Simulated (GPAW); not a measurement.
# YAs (Fm-3m) in GPAW: reference runs

Aim: a first look at YAs with PBE, on the cell as given and on a disturbed one.

Program: GPAW 26.7.0. These are calculated values, not measurements. Logs are shortened: lines on timing, memory, paths and dates and some standing lists are left out, and cuts for length are marked. The log counts tension as positive stress, the text compression.

## Step 1: The structure

The structure is cubic, space group Fm-3m (No. 225). The conventional cell has a = 5.810 Å, b = 5.810 Å, c = 5.810 Å, α = 90.00°, β = 90.00°, γ = 90.00°. Around Y (site symmetry m-3m) lie 6 As at 2.90 Å. As (site symmetry m-3m) is surrounded by 6 Y at 2.90 Å.

## Step 2: Single point, PBE

Input file run.py:

```python
from ase import Atoms
from ase.dft.bandgap import bandgap
from ase.io import write
from ase.units import GPa
from gpaw import GPAW, PW

atoms = Atoms(['Y', 'As'],
              cell=[[0.0, 2.905, 2.905],
                    [2.905, 0.0, 2.905],
                    [2.905, 2.905, 0.0]],
              scaled_positions=[[0.5, 0.5, 0.5],
                                [0.0, 0.0, 0.0]],
              pbc=True)

calc = GPAW(mode=PW(600),
            xc='PBE',
            kpts={'size': (8, 8, 8), 'gamma': True},
            occupations={'name': 'fermi-dirac', 'width': 0.05},
            nbands=18,
            convergence={'density': 1e-05, 'energy': 1e-05},
            maxiter=150,
            txt='gpaw.txt')
atoms.calc = calc
energy = atoms.get_potential_energy()
forces = atoms.get_forces()
stress = atoms.get_stress()
calc.write('gs.gpw')
write('result.traj', atoms)
print(f'Energy: {energy:.6f} eV')
print('Forces (eV/A):')
print(forces.round(4))
print('Stress (GPa):', (stress / GPa).round(3))
print('Fermi level:', round(calc.get_fermi_level(), 4), 'eV')
print(f'Gap: {bandgap(calc)[0]:.4f} eV, direct: {bandgap(calc, direct=True)[0]:.4f} eV')
```

Potentials or basis: GPAW PAW data sets (gpaw-data 1.2.1), pw.

On the command line:

```
$ OMP_NUM_THREADS=1 python run.py
```

gpaw.txt:

```text
__  _  _
 | _ |_)|_||  |
 |__||  | ||/\| - 26.7.0

Input parameters:
  mode=PW(ecut=600.0),
  convergence={'density': 1e-05, 'energy': 1e-05},
  kpts=MonkhorstPack(size=(8, 8, 8), gamma=True),
  maxiter=150,
  nbands=18,
  occupations=Occupations(name='fermi-dirac', width=0.05),
  xc=XC(name='PBE')

Diagonalizing LCAO Hamiltonian
Converting LCAO to pw mode

                Y

       As

Atoms  # Å, Bohr magnetons
|   | symbol |        x |        y |        z |    initial magnetic moments |
|---|--------|----------|----------|----------|-----------------------------|
| 0 |      Y | 2.905000 | 2.905000 | 2.905000 | ( 0.0000,  0.0000,  0.0000) |
| 1 |     As | 0.000000 | 0.000000 | 0.000000 | ( 0.0000,  0.0000,  0.0000) |

Unit cell  # Å
| periodic |        x |        y |        z |  lengths |    angles |
|----------|----------|----------|----------|----------|-----------|
|      yes | 0.000000 | 2.905000 | 2.905000 | 4.108290 | 60.000000 |
|      yes | 2.905000 | 0.000000 | 2.905000 | 4.108290 | 60.000000 |
|      yes | 2.905000 | 2.905000 | 0.000000 | 4.108290 | 60.000000 |

Number of symmetries: 48
Symmetry operations  # r_c * U_cc + t_c -> r_c
|    | kind |            matrix            |
|----|------|------------------------------|
|  0 |  σ   |  1, 0, 0,  1, 0,-1,  1,-1, 0 |
|  1 |  C2  |  1, 0, 0,  1,-1, 0,  1, 0,-1 |
|  2 |  E   |  1, 0, 0,  0, 1, 0,  0, 0, 1 |
|  3 |  σ   |  1, 0, 0,  0, 0, 1,  0, 1, 0 |
|  4 |  C4  |  1, 0,-1,  1, 0, 0,  1,-1, 0 |
|  5 |  S6  |  1, 0,-1,  1,-1, 0,  1, 0, 0 |
|  6 |  σ   |  1, 0,-1,  0, 1,-1,  0, 0,-1 |
|  7 |  C3  |  1, 0,-1,  0, 0,-1,  0, 1,-1 |
|  8 |  S6  |  1,-1, 0,  1, 0, 0,  1, 0,-1 |
|  9 |  C4  |  1,-1, 0,  1, 0,-1,  1, 0, 0 |
| 10 |  C3  |  1,-1, 0,  0,-1, 1,  0,-1, 0 |
| 11 |  σ   |  1,-1, 0,  0,-1, 0,  0,-1, 1 |
| 12 |  σ   |  0, 1, 0,  1, 0, 0,  0, 0, 1 |
| 13 |  C4  |  0, 1, 0,  0, 1,-1, -1, 1, 0 |
| 14 |  C3  |  0, 1, 0,  0, 0, 1,  1, 0, 0 |
| 15 |  S6  |  0, 1, 0, -1, 1, 0,  0, 1,-1 |
| 16 |  C2  |  0, 1,-1,  1, 0,-1,  0, 0,-1 |
| 17 |  σ   |  0, 1,-1,  0, 1, 0, -1, 1, 0 |
| 18 |  S4  |  0, 1,-1,  0, 0,-1,  1, 0,-1 |
| 19 |  C4  |  0, 1,-1, -1, 1, 0,  0, 1, 0 |
| 20 |  C3  |  0, 0, 1,  1, 0, 0,  0, 1, 0 |
| 21 |  σ   |  0, 0, 1,  0, 1, 0,  1, 0, 0 |
| 22 |  S6  |  0, 0, 1,  0,-1, 1, -1, 0, 1 |
| 23 |  C4  |  0, 0, 1, -1, 0, 1,  0,-1, 1 |
| 24 |  S4  |  0, 0,-1,  1, 0,-1,  0, 1,-1 |
| 25 |  C3  |  0, 0,-1,  0, 1,-1,  1, 0,-1 |
| 26 |  C2  |  0, 0,-1,  0,-1, 0, -1, 0, 0 |
| 27 |  S6  |  0, 0,-1, -1, 0, 0,  0,-1, 0 |
| 28 |  S4  |  0,-1, 1,  1,-1, 0,  0,-1, 0 |
| 29 |  C4  |  0,-1, 1,  0, 0, 1, -1, 0, 1 |
| 30 |  C2  |  0,-1, 1,  0,-1, 0,  1,-1, 0 |
| 31 |  σ   |  0,-1, 1, -1, 0, 1,  0, 0, 1 |
| 32 |  C3  |  0,-1, 0,  1,-1, 0,  0,-1, 1 |
| 33 |  S6  |  0,-1, 0,  0, 0,-1, -1, 0, 0 |
| 34 |  S4  |  0,-1, 0,  0,-1, 1,  1,-1, 0 |
| 35 |  C2  |  0,-1, 0, -1, 0, 0,  0, 0,-1 |
| 36 |  C2  | -1, 1, 0,  0, 1, 0,  0, 1,-1 |
| 37 |  S6  | -1, 1, 0,  0, 1,-1,  0, 1, 0 |
| 38 |  S4  | -1, 1, 0, -1, 0, 1, -1, 0, 0 |
| 39 |  C3  | -1, 1, 0, -1, 0, 0, -1, 0, 1 |
| 40 |  S6  | -1, 0, 1,  0, 0, 1,  0,-1, 1 |
| 41 |  C2  | -1, 0, 1,  0,-1, 1,  0, 0, 1 |
| 42 |  C3  | -1, 0, 1, -1, 1, 0, -1, 0, 0 |
| 43 |  S4  | -1, 0, 1, -1, 0, 0, -1, 1, 0 |
| 44 |  C2  | -1, 0, 0,  0, 0,-1,  0,-1, 0 |
| 45 |  i   | -1, 0, 0,  0,-1, 0,  0, 0,-1 |
| 46 |  σ   | -1, 0, 0, -1, 1, 0, -1, 0, 1 |
| 47 |  C2  | -1, 0, 0, -1, 0, 1, -1, 1, 0 |

BZ-sampling:
  Number of BZ points: 512
  Number of IBZ points: 29

  Monkhorst-Pack size: [8, 8, 8]
  Monkhorst-Pack shift: [0.0625, 0.0625, 0.0625]

K-points  # in reciprocal-cell coordinates
|     |                                coordinates |     weight |
|-----|--------------------------------------------|------------|
|   0 | (  0.00000000,   0.00000000,   0.00000000) | 0.00195312 |
|   1 | (  0.12500000,   0.12500000,   0.00000000) | 0.01171875 |
|   2 | (  0.12500000,   0.12500000,   0.12500000) | 0.01562500 |
|   3 | (  0.25000000,   0.12500000,   0.12500000) | 0.02343750 |
|   4 | (  0.25000000,   0.25000000,   0.00000000) | 0.01171875 |
|   5 | (  0.25000000,   0.25000000,   0.12500000) | 0.04687500 |
|   6 | (  0.25000000,   0.25000000,   0.25000000) | 0.01562500 |
|   7 | (  0.37500000,   0.25000000,  -0.37500000) | 0.04687500 |
|   8 | (  0.37500000,   0.25000000,   0.12500000) | 0.04687500 |
|   9 | (  0.37500000,   0.25000000,   0.25000000) | 0.04687500 |
| ... |                                            |            |
|  28 | (  0.50000000,   0.50000000,   0.50000000) | 0.00781250 |

Plane wave coefficients: 1660
Cutoff: 600.0 eV

Spin-components: 1 (collinear spins)
Bands:           18
Projectors:      11
Spin-degeneracy: 2
Datatype:        complex128

Density:
  Valence electrons: 16.0
  Components: 1
  Grid points: [24 24 24]
  Charge: 0.0  # |e|

Potential:
  Grid points: [24 24 24]

species:
  Y:
    name:    Yttrium
    Z:       39.0
    valence: 11
    core:    28
    charge:  0.0  # [|e|]
    compensation charges:
      type: gauss
      rc: 0.40  # [Å]
      lmax: 2
    cutoffs:
      filter: 2.39  # [Å]
      core: 1.70  # [Å]
    projectors
    | kind |    occ | energy [eV] | rcut [Å] |
    |------|--------|-------------|----------|
    |   4s |  2.000 |     -47.973 |    1.328 |
    |   5s |  2.000 |      -4.101 |    1.328 |
    |   4p |  6.000 |     -27.921 |    1.318 |
    |   5p |  0.000 |      -1.441 |    1.318 |
    |   4d |  1.000 |      -2.517 |    1.286 |
    |    d |        |      24.695 |    1.286 |

    Using partial waves for Y as LCAO basis

  As:
    name:    Arsenic
    Z:       33.0
    valence: 5
    core:    28
    charge:  0.0  # [|e|]
    compensation charges:
      type: gauss
      rc: 0.33  # [Å]
      lmax: 2
    cutoffs:
      filter: 1.87  # [Å]
      core: 2.96  # [Å]
    projectors
    | kind |    occ | energy [eV] | rcut [Å] |
    |------|--------|-------------|----------|
    |   4s |  2.000 |     -14.487 |    1.058 |
    |   4p |  3.000 |      -5.196 |    1.058 |
    |    s |        |      12.725 |    1.058 |
    |    p |        |      22.016 |    1.058 |
    |    d |        |       0.000 |    1.058 |

    Using partial waves for As as LCAO basis

Reference energy: -153594.357533  # eV

eigensolver:
  PPCG
  Converge bands: occupied
  niter=2

density mixing:
  MSR1-Mixer
  Pratt-step length: 0.05
  Maximum mixing coefficient: 0.75
  Old densities: 10
  SVD Regularization: 0.005
  Good broyden scale: 1.0
  Trust region scale: 1.0
  Backstep threshold: 4.0
  History deletion threshold: 6.0
  Fourier metric: weight=20.0, sigma=0.015

occupation numbers:
  Fermi-Dirac:
    width: 0.0500  # eV

poisson solver:
  ecut: 4800.0  # eV

xc functional:
[... 9 lines left out ...]
|iter     | |      energy | eigst |  dens |
|---------|-|-------------|-------|-------|
|iter:   1| |  -12.760378 | -0.47 |       |
|iter:   2| |  -12.696137 | -2.84 | -1.09 |
|iter:   3| |  -12.511630 | -1.96 | -1.13 |
|iter:   4| |  -12.517858 | -3.76 | -1.71 |
|iter:   5| |  -12.519869 | -3.82 | -2.03 |
|iter:   6| |  -12.519861 | -5.84 | -3.35 |
|iter:   7| |  -12.519861c| -7.77c| -3.97 |
|iter:   8| |  -12.519861c| -8.16c| -4.33 |
|iter:   9| |  -12.519861c| -9.16c| -5.34c|

Converged in 9 steps
Energy contributions relative to reference atoms: (reference = -153594.357533)

Energy contributions:
  Kinetic:          15.084799
  Coulomb:         -14.708308
  Zero:             -0.206613
  External:          0.000000
  Xc:              -12.688570
  Entropy:          -0.002340
  Spinorbit:         0.000000
  ----------------------------
  Free energy:     -12.521031
  Extrapolated:    -12.519861

dipole moment: (-19.217977, -19.217977, -19.217977)  # |e|*Ang

Fermi level: 6.859
Eigenvalues  # (at kpt = [0.000, 0.000, 0.000])
| band index |      eig [eV] | occ [0-2] |
|------------|---------------|-----------|
|          0 |       -35.459 |     2.000 |
|          1 |       -15.417 |     2.000 |
|          2 |       -15.417 |     2.000 |
|          3 |       -15.417 |     2.000 |
|          4 |        -3.963 |     2.000 |
|          5 |         7.452 |     0.000 |
|          6 |         7.452 |     0.000 |
|          7 |         7.452 |     0.000 |
|          8 |         8.375 |     0.000 |
|          9 |         8.375 |     0.000 |
|         10 |         8.375 |     0.000 |
|         11 |         9.120 |     0.000 |
|         12 |         9.120 |     0.000 |
|        ... |               |           |
|         17 |        20.452 |     0.000 |

No gap
No difference between direct/indirect transitions

Forces  # eV/Ang
|        x |        y |        z |
|----------|----------|----------|
| -0.00000 |  0.00000 |  0.00000 |  # Y    0
| -0.00000 | -0.00000 | -0.00000 |  # As   1

Stress tensor  # eV/Ang^3
|         x |         y |         z |
|-----------|-----------|-----------|
| -0.002899 | -0.000000 |  0.000000 |
| -0.000000 | -0.002899 |  0.000000 |
|  0.000000 |  0.000000 | -0.002899 |

# Writing to gs.gpw (mode='')
```

It took 14 s on 1 thread of Arm Neoverse V2, shared host; peak memory 0.16 GiB.

What came out:

| Property | Result |
| --- | --- |
| Free energy | -12.5210 eV |
| Pressure | 0.5 GPa |
| Band gap on the k mesh | none (metal or under the smearing width) |

## Step 3: Single point, PBE (atoms moved at random, drawn with an rms of 0.05 Å)

run.py, as its differences from that of step 2:

```diff
@@ -10,4 +10,4 @@
                     [2.905, 2.905, 0.0]],
-              scaled_positions=[[0.5, 0.5, 0.5],
-                                [0.0, 0.0, 0.0]],
+              scaled_positions=[[0.504726, 0.501112, 0.50396],
+                                [0.008958, 0.002226, -0.001771]],
               pbc=True)
```

Potentials or basis: GPAW PAW data sets (gpaw-data 1.2.1), pw.

On the command line:

```
$ OMP_NUM_THREADS=1 python run.py
```

Wall time 1.8 min (1 thread of Arm Neoverse V2, shared host); peak memory 0.35 GiB.

It converged, with:

| Property | Result |
| --- | --- |
| Free energy | -12.5199 eV |
| Pressure | 0.5 GPa |
| Largest force | 0.105 eV/Å |
| Band gap on the k mesh | none (metal or under the smearing width) |

Forces on the atoms (eV/Å):
```
Y   -0.067 -0.022  0.078
As   0.067  0.022 -0.078
```

Levels at points of the mesh, in eV from the Fermi level:
```csv
k point,band 5,band 6,band 7,band 8,band 9,band 10,band 11,band 12
"(0.00, 0.00, 0.00)",-10.82,0.59,0.59,0.59,1.52,1.52,1.52,2.26
"(0.00, 0.00, 0.50)",-9.41,-4.19,-1.88,-1.88,3.82,3.82,3.83,4.17
"(0.00, 0.50, 0.00)",-9.41,-4.19,-1.88,-1.88,3.81,3.82,3.84,4.16
"(0.00, 0.50, 0.50)",-9.87,-2.68,-0.63,-0.63,-0.30,3.28,4.32,4.57
"(0.50, 0.00, 0.00)",-9.41,-4.19,-1.88,-1.88,3.81,3.82,3.84,4.16
"(0.50, 0.00, 0.50)",-9.87,-2.68,-0.64,-0.63,-0.30,3.28,4.32,4.57
"(0.50, 0.50, 0.00)",-9.87,-2.68,-0.63,-0.63,-0.30,3.28,4.32,4.57
"(0.50, 0.50, 0.50)",-9.41,-4.19,-1.88,-1.88,3.81,3.82,3.84,4.16
```

## Step 4: Equation of state, PBE

Input file run.py:

```python
from ase.eos import EquationOfState
from ase.io import Trajectory, read
from ase.units import GPa
from gpaw import GPAW, PW

atoms = read('POSCAR')

traj = Trajectory('eos.traj', 'w')
volumes, energies = [], []
for x in [0.94, 0.96, 0.98, 1.0, 1.02, 1.04, 1.06]:
    a = atoms.copy()
    a.set_cell(atoms.cell * x**(1 / 3), scale_atoms=True)
    calc = GPAW(mode=PW(600),
                xc='PBE',
                kpts={'size': (8, 8, 8), 'gamma': True},
                occupations={'name': 'fermi-dirac', 'width': 0.05},
                nbands=18,
                convergence={'density': 1e-05, 'energy': 1e-05},
                maxiter=150,
                txt=f'eos-{x:.2f}.txt')
    a.calc = calc
    energies.append(a.get_potential_energy(force_consistent=True))
    volumes.append(a.get_volume())
    p = -a.get_stress()[:3].mean() / GPa
    calc.write(f'eos-{x:.2f}.gpw')
    traj.write(a)
    print(f'{x:.2f} {volumes[-1]:10.4f} A^3 {energies[-1]:14.6f} eV {p:9.3f} GPa', flush=True)

v0, e0, B = EquationOfState(volumes, energies, eos='birchmurnaghan').fit()
print(f'V0 = {v0:.4f} A^3, E0 = {e0:.6f} eV, B0 = {B / GPa:.2f} GPa')
```

Input file POSCAR:

```
YAs
1.0
    0.0000000000      2.9050000000      2.9050000000
    2.9050000000      0.0000000000      2.9050000000
    2.9050000000      2.9050000000      0.0000000000
Y As
1 1
Direct
    0.5000000000      0.5000000000      0.5000000000
    0.0000000000      0.0000000000      0.0000000000
```

Potentials or basis: GPAW PAW data sets (gpaw-data 1.2.1), pw.

On the command line:

```
$ OMP_NUM_THREADS=1 python run.py
```

The log of the run:

```text
__  _  _
 | _ |_)|_||  |
 |__||  | ||/\| - 26.7.0

Input parameters:
  mode=PW(ecut=600.0),
  convergence={'density': 1e-05, 'energy': 1e-05},
  kpts=MonkhorstPack(size=(8, 8, 8), gamma=True),
  maxiter=150,
  nbands=18,
  occupations=Occupations(name='fermi-dirac', width=0.05),
  xc=XC(name='PBE')

Diagonalizing LCAO Hamiltonian
Converting LCAO to pw mode

                Y

       As

Atoms  # Å, Bohr magnetons
|   | symbol |        x |        y |        z |    initial magnetic moments |
|---|--------|----------|----------|----------|-----------------------------|
| 0 |      Y | 2.845698 | 2.845698 | 2.845698 | ( 0.0000,  0.0000,  0.0000) |
| 1 |     As | 0.000000 | 0.000000 | 0.000000 | ( 0.0000,  0.0000,  0.0000) |

Unit cell  # Å
| periodic |        x |        y |        z |  lengths |    angles |
|----------|----------|----------|----------|----------|-----------|
|      yes | 0.000000 | 2.845698 | 2.845698 | 4.024424 | 60.000000 |
|      yes | 2.845698 | 0.000000 | 2.845698 | 4.024424 | 60.000000 |
[... 192 lines left out ...]
|iter:   9| |  -12.463078c| -9.36c| -5.49c|

Converged in 9 steps
Energy contributions relative to reference atoms: (reference = -153594.357533)

Energy contributions:
  Kinetic:          21.995619
  Coulomb:         -20.266951
  Zero:             -0.222188
  External:          0.000000
  Xc:              -13.968555
  Entropy:          -0.002006
  Spinorbit:         0.000000
  ----------------------------
  Free energy:     -12.464081
  Extrapolated:    -12.463078

dipole moment: (-18.826788, -18.826788, -18.826788)  # |e|*Ang

Fermi level: 7.469
Eigenvalues  # (at kpt = [0.000, 0.000, 0.000])
| band index |      eig [eV] | occ [0-2] |
|------------|---------------|-----------|
|          0 |       -34.603 |     2.000 |
|          1 |       -14.579 |     2.000 |
|          2 |       -14.579 |     2.000 |
|          3 |       -14.579 |     2.000 |
|          4 |        -3.582 |     2.000 |
|          5 |         8.136 |     0.000 |
|          6 |         8.136 |     0.000 |
|          7 |         8.136 |     0.000 |
|          8 |         8.972 |     0.000 |
|          9 |         8.972 |     0.000 |
|         10 |         8.972 |     0.000 |
|         11 |         9.809 |     0.000 |
|         12 |         9.809 |     0.000 |
|        ... |               |           |
|         17 |        21.737 |     0.000 |

No gap
No difference between direct/indirect transitions

Stress tensor  # eV/Ang^3
|         x |         y |         z |
|-----------|-----------|-----------|
| -0.037250 | -0.000000 |  0.000000 |
| -0.000000 | -0.037250 |  0.000000 |
|  0.000000 |  0.000000 | -0.037250 |

# Writing to eos-0.94.gpw (mode='')
```

stdout:

```text
0.94    46.0889 A^3     -12.464081 eV     5.968 GPa
0.96    47.0695 A^3     -12.494459 eV     3.944 GPa
0.98    48.0501 A^3     -12.513066 eV     2.115 GPa
1.00    49.0307 A^3     -12.521031 eV     0.464 GPa
1.02    50.0113 A^3     -12.519390 eV    -1.024 GPa
1.04    50.9920 A^3     -12.509090 eV    -2.368 GPa
1.06    51.9726 A^3     -12.490955 eV    -3.584 GPa
V0 = 49.3427 A^3, E0 = -12.521503 eV, B0 = 76.33 GPa
```

Wall time 89 s (1 thread of Arm Neoverse V2, shared host); peak memory 0.25 GiB.

Results:

```
Equilibrium volume                      : 24.67 Å³/atom
Bulk modulus                            : 76 GPa
Pressure derivative of the bulk modulus : 4.1
```

Energy against volume, from the lowest point:
```csv
volume (Å³/atom),energy (meV/atom)
23.044,28.47
23.535,13.29
24.025,3.98
24.515,0.00
25.006,0.82
25.496,5.97
25.986,15.04
```

## Step 5: The runs side by side

| task | cell | gap on the mesh (eV) | pressure (GPa) |
| --- | --- | --- | --- |
| single point | as given | none | 0.5 |
| single point | atoms moved at random, drawn with an rms of 0.05 Å | none | 0.5 |
| equation of state | as given | - | - |

Alike in all rows: level PBE; potentials or basis GPAW PAW data sets (gpaw-data 1.2.1), pw; no spin polarisation; k mesh 8 × 8 × 8; cutoff (eV) 600; smearing fermi-dirac 0.05 eV.

Total energies depend on the potentials used, so only differences within one code and one set of settings carry meaning.
